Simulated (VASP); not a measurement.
# ZnSe (Stilleite) (F-43m) in VASP: further runs

One crystal, ZnSe (Stilleite), is run at these levels: LDA, PBE, PBE+D3; tasks: relaxation of cell and atoms, single point.

Program: VASP 6.6.1. These are calculated values, not measurements. Logs are shortened: lines on timing, memory, paths and dates and some standing lists are left out, and cuts for length are marked.

**Measured values to compare with.**

“Alloy Disordering Effects on the Thermal Conductivity and Energy Gap Temperature Dependence of Cd1−xZnxSe Ternary Crystals Grown by the Bridgman Method”, 2023, pmc:10253836 reports, for a bulk crystal of ZnSe at 300 K: band gap 2.695 ± 0.003 eV (an exciton energy, a little under the gap).

The results are compared with them further down.

## 1. Starting point

The structure is cubic, space group F-43m (No. 216). The conventional cell has a = 5.668 Å, b = 5.668 Å, c = 5.668 Å, α = 90.00°, β = 90.00°, γ = 90.00°. Se (site symmetry -43m) has 4 Zn at 2.45 Å as nearest neighbours. Zn (site symmetry -43m) has 4 Se at 2.45 Å as nearest neighbours.

## 2. Relaxation of cell and atoms, LDA (atoms moved at random, drawn with an rms of 0.02 Å)

The input, run.py:

```python
from ase.calculators.vasp import Vasp
from ase.filters import FrechetCellFilter
from ase.io import read
from ase.optimize import BFGS

atoms = read('ZnSe.cif')
calc = Vasp(
    directory='calc',
    xc='lda',
    pp='LDA',
    setups='recommended',
    pp_version='54',
    prec='Accurate',
    encut=600,
    ediff=1e-06,
    ismear=-1,
    sigma=0.05,
    lreal=False,
    lasph=True,
    nelm=60,
    algo='Fast',
    isif=2,
    lwave=False,
    lcharg=False,
    isym=1,
    kpts=[8, 8, 8],
    gamma=False,
)
atoms.calc = calc
opt = BFGS(FrechetCellFilter(atoms), trajectory='relax.traj')
converged = opt.run(fmax=0.02, steps=40)
print('converged:', converged)

print('energy (eV):', atoms.get_potential_energy())
print('free energy (eV):', atoms.get_potential_energy(force_consistent=True))
print('forces (eV/A):')
print(atoms.get_forces())
print('stress (eV/A^3, Voigt):', atoms.get_stress())
print('Fermi level (eV):', calc.get_fermi_level())
print('cell (A, degrees):', atoms.cell.cellpar())
print('volume (A^3):', atoms.get_volume())
print('scaled positions:')
print(atoms.get_scaled_positions())
```

The input, ZnSe.cif:

```cif
data_ZnSe
_cell_length_a 4.00759839
_cell_length_b 4.00759839
_cell_length_c 4.00759839
_cell_angle_alpha 60.00000000
_cell_angle_beta 60.00000000
_cell_angle_gamma 60.00000000
_space_group_name_H-M_alt 'P1'
_space_group_name_Hall 'P 1'
_space_group_IT_number 1
loop_
_space_group_symop_operation_xyz
'x,y,z'
loop_
_atom_site_label
_atom_site_type_symbol
_atom_site_symmetry_multiplicity
_atom_site_Wyckoff_symbol
_atom_site_fract_x
_atom_site_fract_y
_atom_site_fract_z
_atom_site_occupancy
Se1 Se 1 a 0.7517060000 0.7447360000 0.7504700000 1
Zn1 Zn 1 a 0.0079170000 -0.0057540000 0.0009450000 1
```

Potentials or basis: VASP PAW LDA potentials, release 54 (Se, Zn).

Command:

```bash
$ python run.py
```

Log:

```text
Step     Time          Energy          fmax
BFGS:    0       -7.349693        0.436998
BFGS:    1       -7.357555        0.356548
BFGS:    2       -7.372781        0.039017
BFGS:    3       -7.372867        0.018553
converged: True
energy (eV): -7.37286732
free energy (eV): -7.37286732
forces (eV/A):
[[ 0.00581173  0.0023314   0.00220305]
 [-0.00581173 -0.0023314  -0.00220305]]
stress (eV/A^3, Voigt): [ 2.29068322e-04  5.45544098e-06  1.01844265e-04  8.32277467e-05
 -4.79089278e-04 -6.70266165e-04]
Fermi level (eV): 2.77629296
cell (A, degrees): [ 3.94452649  3.9387552   3.93955546 60.08933451 60.14031117 60.13243513]
volume (A^3): 43.39820583660162
scaled positions:
[[7.54239047e-01 7.44499807e-01 7.50614963e-01]
 [5.38395294e-03 9.94482193e-01 8.00037155e-04]]
```

OUTCAR:

```text
ENCUT = 600.000000
   EDIFF = 1.00e-06
   PREC = Accurate
   ISIF = 2
   ISMEAR = -1
   ISYM = 1
   NELM = 60
   LASPH = .TRUE.
   LREAL = .FALSE.

 ion  position               nearest neighbor table
   1  0.754  0.744  0.751-   2 2.42   2 2.42   2 2.42   2 2.42
   2  0.005  0.994  0.001-   1 2.42   1 2.42   1 2.42   1 2.42

  LATTYP: Found a triclinic cell.
 ALAT       =     6.8282666578
 B/A-ratio  =     0.5776683010
 C/A-ratio  =     0.5776761049
 COS(alpha) =     0.0000180276
 COS(beta)  =     0.2872704199
 COS(gamma) =     0.8663854124

  Lattice vectors:

 A1 = (  -1.9669065126,  -5.6893678689,   3.2229796111)
 A2 = (  -0.0000349742,  -2.2768607333,   3.2209896021)
 A3 = (  -3.9445190791,   0.0062212603,   0.0044419516)

Analysis of symmetry for initial positions (statically):
=====================================================================
 Subroutine PRICEL returns:
 Original cell was already a primitive cell.

 Routine SETGRP: Setting up the symmetry group for a
 triclinic supercell.

 Subroutine GETGRP returns: Found  1 space group operations
 (whereof  1 operations were pure point group operations)
 out of a pool of  2 trial point group operations.

The static configuration has the point symmetry C_1 .

Analysis of symmetry for dynamics (positions and initial velocities):
=====================================================================
 Subroutine PRICEL returns:
 Original cell was already a primitive cell.

 Routine SETGRP: Setting up the symmetry group for a
 triclinic supercell.

 Subroutine GETGRP returns: Found  1 space group operations
 (whereof  1 operations were pure point group operations)
 out of a pool of  2 trial point group operations.
[... 158 lines left out ...]
 non-spin polarized calculation
 RMM-DIIS sequential band-by-band and
  energy-cutoff  :      600.00
  volume of cell :       43.40
 maximum number of plane-waves:      1461
   NGX = 15   NGY = 15   NGZ = 15

 number of electron      18.0000000 magnetization

 Free energy of the ion-electron system (eV)
  ---------------------------------------------------
  ext. energy  EPLUGINS =         0.00000000
  ---------------------------------------------------
  free energy    TOTEN  =        -7.37286732 eV

  energy without entropy =       -7.37286732  energy(sigma->0) =       -7.37286732

 E-fermi :   2.7763     XC(G=0):  -9.9118

 val. band max:        1.8903314236   @ k =   0.0625   0.0625   0.0625
 cond. band min:       3.6298228670   @ k =   0.0625   0.0625   0.0625
 fundamental gap:      1.7394914433
 Fermi energy:         2.7762929558

 k-point     1 :       0.0625    0.0625    0.0625
  band No.  band energies     occupation
      1     -11.6415      2.00000
      2      -4.9234      2.00000
      3      -4.9220      2.00000
      4      -4.9210      2.00000
      5      -4.5229      2.00000
      6      -4.5229      2.00000
      7       1.4325      2.00000
      8       1.8783      2.00000
      9       1.8903      2.00000
     10       3.6298      0.00000
     11       7.5952      0.00000
     12       7.6772      0.00000
     13       7.6988      0.00000
[... 610 lines left out ...]
  band No.  band energies     occupation
      1     -10.7873      2.00000
      2      -4.8302      2.00000
      3      -4.8146      2.00000
      4      -4.5562      2.00000
      5      -4.5041      2.00000
      6      -4.4244      2.00000
      7      -3.3176      2.00000
      8       0.3597      2.00000
      9       0.8714      2.00000
     10       5.1005      0.00000
     11       7.7789      0.00000
     12       8.6243      0.00000
     13      10.3321      0.00000

 [... further k-points ...]
[... 5 lines left out ...]
  --------------------------------------------------------------------------------------
  -------------------------------------------------------------------------------------
  Total       -0.0099411     -0.0002368     -0.0044199      0.0290883     -0.0036119      0.0207916
  in kB       -0.3670079     -0.0087406     -0.1631725      1.0738837     -0.1333451      0.7675856
  external PRESSURE =      -0.1796403 kB  Pullay stress =       0.0000000 kB

 VOLUME and BASIS-vectors are now :
 -----------------------------------------------------------------------------
  energy-cutoff  :      600.00
  volume of cell :       43.40
      direct lattice vectors                 reciprocal lattice vectors
     3.944519079 -0.006221260 -0.004441952     0.253169891 -0.145980060 -0.103187981
     1.966871538  3.412507136 -0.001990009     0.000345216  0.292780350 -0.103502323
     1.966836564  1.135646402  3.218999593     0.000349567 -0.000020441  0.310449146

 POSITION                                       TOTAL-FORCE (eV/Angst)
 -----------------------------------------------------------------------------------
      5.91578      3.38835      2.41140         0.005812      0.002331      0.002203
      1.97883      3.39455      0.00057        -0.005812     -0.002331     -0.002203
 -----------------------------------------------------------------------------------
    total drift:                                0.000539     -0.000391      0.000287

  FREE ENERGIE OF THE ION-ELECTRON SYSTEM (eV)
  ---------------------------------------------------
  free  energy   TOTEN  =        -7.3728673229 eV

  energy  without entropy=       -7.3728673223  energy(sigma->0) =       -7.37286732
```

INCAR:

```text
ENCUT = 600.000000
SIGMA = 0.050000
EDIFF = 1.00e-06
ALGO = Fast
PREC = Accurate
ISIF = 2
ISMEAR = -1
ISYM = 1
NELM = 60
LASPH = .TRUE.
LCHARG = .FALSE.
LWAVE = .FALSE.
LREAL = .FALSE.
```

Run time: 11 min. Hardware: 1 thread of Intel Xeon Platinum 8488C (Sapphire Rapids), shared host; peak memory 0.32 GiB.

What came out:

| Item | Value |
| --- | --- |
| Free energy | -7.3729 eV |
| Relaxed volume | 21.70 Å³/atom |
| Relaxed cell | a = 3.945 Å, b = 3.939 Å, c = 3.940 Å, α = 60.09°, β = 60.14°, γ = 60.13° |
| Space group after relaxing (to 0.05 Å) | F-43m (No. 216) |
| Energy gained by relaxing | 11.6 meV/atom |
| Ionic steps | 4 |
| Pressure after relaxing | 0.0 GPa |
| Largest force after relaxing | 0.007 eV/Å |

Forces in eV/Å, atoms in the order of the input:
```
Se   0.006  0.002  0.002
Zn  -0.006 -0.002 -0.002
```

Step by step:
```tsv
step	energy change (eV)	largest force (eV/Å)	pressure (GPa)	volume (Å³)
1	0.0000	0.1321	-3.02	45.51
2	-0.0079	0.1112	-2.50	45.10
3	-0.0231	0.0074	0.21	43.26
4	-0.0232	0.0066	-0.02	43.40
```

Final structure:
```cif
data_structure
_symmetry_space_group_name_H-M 'P 1'
_symmetry_Int_Tables_number 1
_cell_length_a 3.9445
_cell_length_b 3.9388
_cell_length_c 3.9396
_cell_angle_alpha 60.089
_cell_angle_beta 60.140
_cell_angle_gamma 60.132
_cell_volume 43.40
loop_
_atom_site_label
_atom_site_type_symbol
_atom_site_fract_x
_atom_site_fract_y
_atom_site_fract_z
_atom_site_occupancy
Se1 Se 0.75424 0.74450 0.75061 1
Zn1 Zn 0.00538 0.99448 0.00080 1
```

LDA usually gives volumes a few per cent too small. Zero-point motion and thermal expansion aren't in these numbers.

## 3. Single point, PBE

The input, INCAR:

```
  PREC = Accurate
  ENCUT = 520
  EDIFF = 1E-6
  ISMEAR = 0
  SIGMA = 0.028000000000000004
  LREAL = False
  LASPH = True
  NELM = 100
  ALGO = Normal
  ISIF = 2
  LWAVE = False
  LCHARG = False
  GGA = PE
```

The input, KPOINTS:

```
regular mesh
0
Gamma
  8 8 8
```

The input, POSCAR:

```
ZnSe
1.0
    0.0000000000      2.8338000000      2.8338000000
    2.8338000000      0.0000000000      2.8338000000
    2.8338000000      2.8338000000      0.0000000000
Se Zn
1 1
Direct
    0.7500000000      0.7500000000      0.7500000000
    0.0000000000      0.0000000000      0.0000000000
```

Potentials or basis: VASP PAW PBE potentials, release 64 (Se, Zn).

Command:

```bash
$ cat potpaw_PBE.64/Se/POTCAR potpaw_PBE.64/Zn/POTCAR > POTCAR
$ mpirun -np 1 vasp_std > vasp.out
```

It took 16 s on 1 thread of Intel Xeon Platinum 8488C (Sapphire Rapids), shared host; peak memory 0.17 GiB.

It converged, with:

```yaml
Free_energy: -6.0201 eV
Pressure: 2.4 GPa
Band_gap_on_the_k_mesh: 1.29 eV, direct
```

Levels at points of the mesh, in eV from the valence-band top:
| k point | band 5 | band 6 | band 7 | band 8 | band 9 | band 10 | band 11 | band 12 | band 13 |
| --- | --- | --- | --- | --- | --- | --- | --- | --- | --- |
| (0.00, 0.00, 0.00) | -6.18 | -6.18 | 0.00 | 0.00 | 0.00 | 1.29 | 5.80 | 5.80 | 5.80 |
| (0.50, 0.00, 0.00) | -6.16 | -6.02 | -5.23 | -0.87 | -0.87 | 2.54 | 6.38 | 6.38 | 8.58 |
| (0.50, 0.50, 0.00) | -6.13 | -6.00 | -4.75 | -2.19 | -2.19 | 2.98 | 3.46 | 10.74 | 11.25 |

## 4. Relaxation of cell and atoms, PBE+D3

The input, INCAR:

```
PREC = Accurate
ENCUT = 600
EDIFF = 1E-6
ISMEAR = -1
SIGMA = 0.05
LREAL = F
LASPH = T
NELM = 60
ALGO = Normal
ISIF = 3
LWAVE = F
LCHARG = F
GGA = PE
IVDW = 11
IBRION = 2
NSW = 60
EDIFFG = -0.02
```

The input, KPOINTS:

```
Automatic mesh
0
Gamma
  8 8 8
```

POSCAR is that of step 3.

Potentials or basis: VASP PAW PBE potentials, release 64 (Se, Zn).

Command:

```bash
$ cat potpaw_PBE.64/Se/POTCAR potpaw_PBE.64/Zn/POTCAR > POTCAR
$ mpirun -np 1 vasp_std > vasp.out
```

OUTCAR:

```text
PREC = Accurate
   ENCUT = 600
   EDIFF = 1E-6
   ISMEAR = -1
   LREAL = F
   LASPH = T
   NELM = 60
   ISIF = 3
   GGA = PE
   IVDW = 11
   IBRION = 2
   NSW = 60
   EDIFFG = -0.02
 IVDW          = 11

 ion  position               nearest neighbor table
   1  0.750  0.750  0.750-   2 2.45   2 2.45   2 2.45   2 2.45
   2  0.000  0.000  0.000-   1 2.45   1 2.45   1 2.45   1 2.45

  LATTYP: Found a face centered cubic cell.
 ALAT       =     5.6676000000

  Lattice vectors:

 A1 = (   0.0000000000,   2.8338000000,   2.8338000000)
 A2 = (   2.8338000000,   0.0000000000,   2.8338000000)
 A3 = (   2.8338000000,   2.8338000000,   0.0000000000)

Analysis of symmetry for initial positions (statically):
=====================================================================
 Subroutine PRICEL returns:
 Original cell was already a primitive cell.

 Routine SETGRP: Setting up the symmetry group for a
 face centered cubic supercell.

 Subroutine GETGRP returns: Found 24 space group operations
 (whereof 24 operations were pure point group operations)
 out of a pool of 48 trial point group operations.

The static configuration has the point symmetry T_d .
[... 177 lines left out ...]
      7       1.6131      2.00000
      8       1.6131      2.00000
      9       1.6131      2.00000
     10       2.9034      0.00001
     11       7.4137      0.00000
     12       7.4137      0.00000
     13       7.4137      0.00000
[... 354 lines left out ...]
  band No.  band energies     occupation
      1     -10.7253      2.00000
      2      -4.8301      2.00000
      3      -4.7929      2.00000
      4      -4.5957      2.00000
      5      -4.5569      2.00000
      6      -4.3547      2.00000
      7      -3.2799      2.00000
      8      -0.7961      2.00000
      9       0.1488      2.00000
     10       5.8415      0.00000
     11       7.1613      0.00000
     12       9.0223      0.00000
     13      10.2837      0.00000

 [... further k-points ...]

------------------------ aborting loop because EDIFF is reached ----------------------------------------

 Edisp (eV)   -0.55917

 E8    (eV) :    -0.3266

  FORCE on cell =-STRESS in cart. coord.  units (eV):
  Direction    XX          YY          ZZ          XY          YZ          ZX
  --------------------------------------------------------------------------------------
  -------------------------------------------------------------------------------------
  Total      -0.03237    -0.03237    -0.03237     0.00000    -0.00000     0.00000
  in kB      -1.13961    -1.13961    -1.13961     0.00000    -0.00000     0.00000
  external pressure =       -1.14 kB  Pullay stress =        0.00 kB

 VOLUME and BASIS-vectors are now :
 -----------------------------------------------------------------------------
  energy-cutoff  :      600.00
  volume of cell :       45.51
      direct lattice vectors                 reciprocal lattice vectors
     0.000000000  2.833800000  2.833800000    -0.176441527  0.176441527  0.176441527
     2.833800000  0.000000000  2.833800000     0.176441527 -0.176441527  0.176441527
     2.833800000  2.833800000  0.000000000     0.176441527  0.176441527 -0.176441527

 POSITION                                       TOTAL-FORCE (eV/Angst)
 -----------------------------------------------------------------------------------
      4.25070      4.25070      4.25070        -0.000000     -0.000000     -0.000000
      0.00000      0.00000      0.00000         0.000000      0.000000      0.000000
 -----------------------------------------------------------------------------------
    total drift:                               -0.000000     -0.000000     -0.000000

  FREE ENERGIE OF THE ION-ELECTRON SYSTEM (eV)
  ---------------------------------------------------
  free  energy   TOTEN  =        -6.5790536567 eV

  energy  without entropy=       -6.5790536289  energy(sigma->0) =       -6.57905364

 reached required accuracy - stopping structural energy minimisation
```

CONTCAR:

```text
ZnSe
   1.00000000000000
     0.0000000000000000    2.8338000000000001    2.8338000000000001
     2.8338000000000001    0.0000000000000000    2.8338000000000001
     2.8338000000000001    2.8338000000000001    0.0000000000000000
  Se              Zn
     1     1
Direct
     0.7500000000000000    0.7500000000000000    0.7500000000000000
     0.0000000000000000    0.0000000000000000    0.0000000000000000

  0.00000000E+00  0.00000000E+00  0.00000000E+00
  0.00000000E+00  0.00000000E+00  0.00000000E+00
```

Wall time 15 s (1 thread of Intel Xeon Platinum 8488C (Sapphire Rapids), shared host); peak memory 0.19 GiB.

What came out:

- Free energy: -6.5791 eV
- Pressure after relaxing: -0.1 GPa
- Band gap on the k mesh: 1.29 eV, direct
- Dispersion energy per atom: -0.280 eV

Final structure:
```
Se Zn
1.0
     0.00000    2.83380    2.83380
     2.83380    0.00000    2.83380
     2.83380    2.83380    0.00000
Se Zn
1 1
Cartesian
  4.2507 4.2507 4.2507
  0.0000 0.0000 0.0000
```

Levels at points of the mesh, in eV from the valence-band top:
| k point | band 7 | band 8 | band 9 | band 10 | band 11 | band 12 |
| --- | --- | --- | --- | --- | --- | --- |
| (0.00, 0.00, 0.00) | 0.00 | 0.00 | 0.00 | 1.29 | 5.80 | 5.80 |
| (0.50, 0.00, 0.00) | -5.23 | -0.87 | -0.87 | 2.54 | 6.38 | 6.38 |
| (0.50, 0.50, 0.00) | -4.75 | -2.19 | -2.19 | 2.98 | 3.46 | 10.74 |

Caveat: the relaxation stopped at its first step, so nothing moved. Expect the measured gap to be larger: semilocal functionals such as PBE lack the derivative discontinuity.

## 5. Summary

```tsv
task	level	potentials or basis	cell	cutoff (eV)	smearing	monkhorst-Pack mesh	optimiser	other keys	gap on the mesh (eV)	pressure (GPa)
relaxation of cell and atoms	LDA	VASP PAW LDA potentials, release 54 (Se, Zn)	relaxed from: atoms moved at random, drawn with an rms of 0.02 Å	600	fermi-dirac 0.05 eV	yes	BFGS	shifted = yes; ISYM = 1	-	0.0
single point	PBE	VASP PAW PBE potentials, release 64 (Se, Zn)	as given	520	gaussian 0.028 eV	-	-	-	1.29	2.4
relaxation of cell and atoms	PBE+D3	VASP PAW PBE potentials, release 64 (Se, Zn)	relaxed	600	fermi-dirac 0.05 eV	-	-	-	1.29	-0.1
```

Alike in all rows: no spin polarisation; k mesh 8 × 8 × 8.

Caveats: the relaxation stopped at its first step, so nothing moved (some runs).

Total energies depend on the potentials used, so only differences within one code and one set of settings carry meaning.

## 6. Against experiment

Step 3. Measured gap of ZnSe: 2.695 eV (an exciton energy, a little under the gap; 300 K; “Alloy Disordering Effects on the Thermal Conductivity and Energy Gap Temperature Dependence of Cd1−xZnxSe Ternary Crystals Grown by the Bridgman Method”, 2023, pmc:10253836). This calculation gives 1.29 eV (-1.40 eV). So large a miss can be the level of theory's own, or it may mean another phase, state or a wrong row. Spin-orbit coupling on Se is left out. The value is that of PBE, without temperature or zero-point motion. Semilocal functionals fall short of measured gaps as a rule.
